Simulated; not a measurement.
TiCd: convergence with k mesh

Input of the first run (k mesh 3 × 3 × 1); the others differ in this setting and in those tied to it:

The input input.yaml:

```yaml
crystal:
  lattice:
    - [2.904, 0.0, 0.0]
    - [0.0, 2.904, 0.0]
    - [0.0, 0.0, 8.954]
  atoms:
    - { symbol: Cd, position: [0.5, 0.0, 0.87] }
    - { symbol: Cd, position: [0.0, 0.5, 0.13] }
    - { symbol: Ti, position: [0.5, 0.0, 0.392] }
    - { symbol: Ti, position: [0.0, 0.5, 0.608] }
hamiltonian:
  xc: lda
  pseudopotentials: { kind: paw_fr }
magnetization:
  noncollinear: true
  spin_orbit: true
kpoints:
  mp_grid: { grid: [3, 3, 1] }
scf:
  occupations: { method: gaussian, width: 0.05 }
output:
  forces: true
  stress: true
  eigenvalues: true
```

Potentials or basis: built-in PAW.

Launch:

```sh
$ dft run input.yaml --threads 2 --pin off --max-ram 5632MiB --backend cpu --events-out ev --progress --plain --runs-dir out
```

Hardware: 2 threads of Arm Neoverse V1 (shared host).

```tsv
k mesh	energy less the tightest run, at zero smearing (meV/atom)	pressure (GPa)	largest force (eV/Å)	gap on the mesh (eV)	SCF cycles	CPU time (s)	peak memory (GiB)
3 × 3 × 1	-79.24	-8.42	0.869	0.562	11	4.7	0.5
4 × 4 × 2	-34.71	-7.46	0.178	0.000	10	15	0.57
5 × 5 × 2	22.40	-6.81	0.259	0.000	10	15	0.57
7 × 7 × 3	-1.15	-7.04	0.168	0.000	10	24	0.63
8 × 8 × 3	9.85	-7.03	0.224	0.000	10	34	0.68
10 × 10 × 4	-2.22	-7.08	0.213	0.000	10	72	0.88
13 × 13 × 4	0.63	-7.09	0.198	0.000	10	95	0.99
15 × 15 × 5	0.00	-7.09	0.212	0.000	10	120	1.1
```

Against the tightest run, the energy stays within 1 meV/atom from 13 × 13 × 4 on; the pressure stays within 0.1 GPa from 7 × 7 × 3 on; the gap on the mesh stays within 0.01 eV from 4 × 4 × 2 on. Not settled before the last step: the largest force (to 0.005 eV/Å). Meshes of other sizes hit other points, so gaps and Fermi surfaces needn't settle smoothly. The tightest run that finished is the yardstick and may itself not be fully converged.

Caveat, for the tightest run too: the PAW data sets come from PBE, with cores solved anew for the run's functional, which leaves a small shift of forces and pressure.
